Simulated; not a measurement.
## Settings compared: YGeAu

Input:

```yaml
crystal:
  lattice:
    - [2.212521, 3.832197, 0.0]
    - [-2.212521, 3.832197, 0.0]
    - [0.0, 0.0, 7.333529]
  atoms:
    - { symbol: Ge, position: [0.3333, 0.3334, 0.825] }
    - { symbol: Ge, position: [0.6666, 0.6667, 0.325] }
    - { symbol: Au, position: [0.3333, 0.3334, 0.25] }
    - { symbol: Au, position: [0.6666, 0.6667, 0.75] }
    - { symbol: "Y", position: [0.0, 0.0, 0.0341] }
    - { symbol: "Y", position: [0.0, 0.0, 0.5341] }
  symmetry: { tolerance: 0.0003 }
kpoints:
  mp_grid: { grid: [5, 5, 3], shift: [0, 0, 0] }
magnetization:
  spin_polarized: false
scf:
  occupations: { method: fermi_dirac }
hamiltonian:
  pseudopotentials: { kind: paw }
  xc: pbe
basis:
  ecutwfc: 420
output:
  forces: true
  stress: true
  eigenvalues: true
```

Run with:

```bash
dft run input.yaml --threads 1 --pin off --max-ram 2560MiB --backend cpu --events-out ev --progress --plain --runs-dir out
```

Origin of the cell: a database entry, scaled a little.

The smearing width isn't typed, so it takes its default of 0.1 eV.

Output of this run (shortened):

```
Warning: the atoms were moved onto the symmetric positions of the space group found under crystal.symmetry.tolerance 3.0e-4 (fractional; no operation is sought that the atoms, as they stand i […]
Pseudopotentials: kind: paw
Pseudopotential: Ge, paw, valence charge 14, recommended cutoff 420 eV (normal), Ge.paw
Pseudopotential: Au, paw, valence charge 19, recommended cutoff 420 eV (normal), Au.paw
Pseudopotential: Y, paw, valence charge 11, recommended cutoff 420 eV (normal), Y.paw
Functional definition: PBE
  exchange = pbe_x(kappa = kappa, mu = beta*pi^2/3)
  correlation = pbe_c(beta = beta)
Crystal: 6 atoms, lattice volume = 124.359 Å³
Basis set: ecut = 420 eV, 2443 PW (Γ), exchange–correlation on 60×60×100 points (8 copies of the dense FFT grid, shifted against one another)
Bands: 53, of which v1, the nominal top of the filled ones, is band 44 counted from 1 (43 counted from 0)
Symmetry: 12 space group operations
[… 8 lines left out …]
Initial density: superposition of atomic densities (neutral atoms: chi_scale 0, normalization atom), corrected by the library's trained network
Functional: x = pbe(κ = 0.804, μ = 0.219515), c = pbe(β = 0.066725)
SCF iter   1: F=—  HF=-42591.069081 eV  Δρ=2.34e-3  dr2=1.01e-2
SCF iter   2: F=—  HF=-42591.070213 eV  Δρ=1.19e-3  dr2=1.11e-3
SCF iter   3: F=—  HF=-42591.070283 eV  Δρ=5.62e-4  dr2=2.72e-4
SCF iter   4: F=—  HF=-42591.070350 eV  Δρ=8.61e-5  dr2=6.02e-6
SCF iter   5: F=—  HF=-42591.070302 eV  Δρ=2.22e-5  dr2=3.77e-7
SCF iter   6: F=-42591.070302 eV  HF=-42591.070302 eV  Δρ=9.66e-6  dr2=8.00e-8
SCF 1 converged in 6 iterations: F = -42591.070302 eV  dr2 = 8.00e-8
SCF converged after 6 iterations
Free energy (F): -42591.070302 eV
Harris-Foulkes:  -42591.070302 eV  (|F-HF|=4.43e-8)
Internal energy: -42591.025079 eV  (E = F + TS)
E sigma→0 (E₀):  -42591.047691 eV
Entropy (-TS):   -0.045223 eV (-7.537 meV/atom)
Fermi energy:    14.655041 eV
--- Per-component energies (eV) ---
  E_band       = -959.572485
  E_kinetic    = 2045.736140
  E_local      = -10122.670910  (includes V_loc(G=0)·N_el)
  E_nonlocal   = 1077.907010
  E_hartree    = 4288.274203
  E_xc         = -959.356164
  E_vxc        = -1085.427233  (∫ρ·V_xc dr)
  E_paw        = -29100.932229  (= ΣΔE_a)
  E_vpaw       = -1451.656060  (= ΣTr[D̂ρ^β])
  E_aug_tail   = 0.003439  (compensation charges beyond the density's cutoff)
  E_ewald      = -9819.986568
  E_smearing   = -0.045223  (= −TS)
  Σ components = -42591.070302   (vs F -42591.070302, Δ=0.00e0)
--- Forces (eV/Å), atoms counted from 1 ---
  atom   1  Ge     0.000000    -0.000000     0.024257
  atom   2  Ge     0.000000     0.000000     0.024257
  atom   3  Au    -0.000000    -0.000000    -0.012778
  atom   4  Au    -0.000000     0.000000    -0.012778
  atom   5  Y      0.000000     0.000000    -0.011552
  atom   6  Y      0.000000    -0.000000    -0.011552
  max |Σ_I F_I| component: 1.47e-4 eV/Å
--- Stress (GPa, compression-positive) ---
        2.751478      -0.000000       0.000000
       -0.000000       2.751478       0.000000
        0.000000       0.000000       2.002142
  P = ⅓ Tr σ = 2.5017 GPa (25.017 kbar)
```

The same input was run again with these changes:

1. `basis.ecutwfc` 420 → "800 eV"
2. `scf.mixing.preconditioner` default → ldos; `scf.lower_state_search` default → "off"
3. `scf.occupations.method` fermi_dirac → tetrahedron_uncorrected; `scf.algorithm` default → density_mixing
4. `scf.convergence.dr2_threshold` default → 1.0e-05

```
 run        end  SCF iterations  P (GPa)  max force component (eV/Å)  moment (μB)  ΔE(σ→0) (meV/atom)
base  converged               6     2.50                       0.024            –                   0
   1  converged               7     2.50                       0.024            –               -1.15
   2  converged               6     2.50                       0.024            –                0.00
   3  converged               7     2.62                       0.062            –                3.89
   4  converged               6     2.50                       0.024            –                0.00
```

Energies are compared only where functional, datasets, charge and starting cell are the same.

Caveats of the base run: no spin-orbit coupling, though heavy elements are present; the k mesh is coarse if the cell is a metal.

Run 4: the SCF threshold is loose for forces.

The base run ran for 3.1 s on 1 thread of Intel(R) Xeon(R) 6975P-C (Granite Rapids) (shared host), peak memory 0.43 GiB, from the program's own first density.
